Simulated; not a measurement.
Crystal: Ca2CuO3.

```
CELL_PARAMETERS angstrom
-1.62950 1.88950 6.11950
1.62950 -1.88950 6.11950
1.62950 1.88950 -6.11950
ATOMIC_POSITIONS crystal
Cu 0.50000 0.00000 0.50000
Ca 0.15000 0.65000 0.50000
Ca 0.85000 0.35000 0.50000
O 0.00000 0.00000 0.00000
O 0.34000 0.84000 0.50000
O 0.66000 0.16000 0.50000
```

* Program: an electronic-structure code
* Task: single point
* Functional: PBE
* Potentials or basis: built-in PAW
* Cutoff: 420 eV (not typed: the program's choice for these potentials)
* k mesh: 11 × 11 × 11
* Occupations: fermi-dirac, width 0.05 eV
* Spin: no spin polarisation

On this cell: pressure 2.0 GPa; largest force 0.150 eV/Å; band gap on the k mesh none (metal or under the smearing width).

The same run follows on a disturbed copy (atoms moved at random, drawn with an rms of 0.05 Å):

```
CELL_PARAMETERS angstrom
-1.62950 1.88950 6.11950
1.62950 -1.88950 6.11950
1.62950 1.88950 -6.11950
ATOMIC_POSITIONS crystal
Cu 0.50584 0.00787 0.51599
Ca 0.15117 0.64782 0.49570
Ca 0.84687 0.34164 0.49647
O 0.00036 0.00037 0.99719
O 0.35361 0.83282 0.50211
O 0.66473 0.14873 0.49978
```

Q: What changes?

A: The energy (extrapolated to zero smearing) moves by +13.5 meV/atom; pressure 2.7 GPa; largest force 0.794 eV/Å; band gap on the k mesh none (metal or under the smearing width).

Forces in eV/Å, atoms in the order of the input:
```
Cu  -0.256 -0.596  0.216
Ca   0.016  0.099 -0.581
Ca   0.017  0.076  0.667
O    0.065  0.735 -0.232
O    0.081 -0.184 -0.768
O    0.077 -0.129  0.698
```

Stress tensor (GPa, compression positive):
```
 1.63 -0.06  0.04
-0.06  4.19  0.09
 0.04  0.09  2.23
```

Caveats: an odd number of electrons without spin polarisation forces a metal; a magnetic or distorted state may lie lower; the run has no spin polarisation; semilocal functionals often make such compounds metallic where correlation or magnetic order opens a gap, which also shifts bond lengths.

Cost: of two timed runs behind this (PBE single point; inputs of 6 atoms), the shorter took 16 s of wall time and the longer 1.7 min, on 2 threads of Arm Neoverse V1. Launch command: `dft run input.yaml --threads 2 --pin off --max-ram 5120MiB --backend cpu --events-out ev --progress --plain --runs-dir out`. The hosts were shared, so the times are rough. The program was a development build.
